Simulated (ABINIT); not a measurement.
## GdCu: single point with PBE

GdCu:

```
Gd Cu
1.0
     3.50200    0.00000    0.00000
     0.00000    3.50200    0.00000
     0.00000    0.00000    3.50200
Gd Cu
1 1
Cartesian
  1.7510 1.7510 1.7510
  0.0000 0.0000 0.0000
```

```json
{
  "Program": "ABINIT 10.8.3 (patched build)",
  "Task": "single point",
  "Functional": "PBE",
  "Potentials or basis": "JTH PAW PBE v2.0",
  "Cutoff": "707 eV",
  "k mesh": "8 × 8 × 8",
  "Occupations": "fermi-dirac, width 0.05 eV",
  "Spin": "collinear spin, ferromagnetic start",
  "Starting moments": "[7.0, 0.6] μB"
}
```

```
Pressure                                              : 0.7 GPa
Band gap on the k mesh                                : none (metal or under the smearing width)
Net moment                                            : 7.16 μB per cell
Site moments                                          : Gd +6.98; Cu +0.01 μB
Valence electrons inside the program's atomic spheres : Gd 15.46; Cu 17.34
```

Levels at points of the mesh, in eV from the Fermi level:
Spin up:
| k point | band 18 | band 19 | band 20 | band 21 | band 22 | band 23 | band 24 | band 25 | band 26 | band 27 |
| --- | --- | --- | --- | --- | --- | --- | --- | --- | --- | --- |
| (0.00, 0.00, 0.00) | -3.62 | -2.85 | -2.85 | -2.85 | 0.13 | 0.13 | 4.73 | 4.73 | 4.73 | 6.22 |
| (0.50, 0.00, 0.00) | -3.06 | -2.83 | -2.83 | -2.70 | -1.98 | -0.05 | 1.51 | 1.51 | 4.73 | 6.31 |
| (0.50, 0.50, 0.00) | -3.13 | -3.13 | -2.58 | -2.15 | 0.59 | 0.92 | 0.92 | 3.21 | 3.21 | 6.18 |
| (0.50, 0.50, 0.50) | -3.03 | -2.57 | -2.57 | -1.93 | -1.93 | -1.93 | 1.66 | 6.36 | 6.36 | 6.82 |
Spin down:
```tsv
k point	band 13	band 14	band 15	band 16	band 17	band 18
(0.00, 0.00, 0.00)	-2.84	-2.84	0.62	0.62	0.62	0.63
(0.50, 0.00, 0.00)	-2.80	-2.77	-1.92	0.59	0.64	0.70
(0.50, 0.50, 0.00)	-2.56	-2.04	0.28	0.28	0.64	0.64
(0.50, 0.50, 0.50)	-2.55	-1.51	-1.51	-1.51	-0.14	0.65
```

Run time: 8.3 min on 1 thread of Arm Neoverse V1, on a shared host, peak memory 0.25 GiB.

Caveat: small starting moments can end in a higher magnetic state in this program; spin-orbit coupling is left out, which moves the levels of the heavy elements; without U or exact exchange the f levels are misplaced, which can close gaps and shift moments and volumes. The state reached can hang on the start; a lower one may exist.
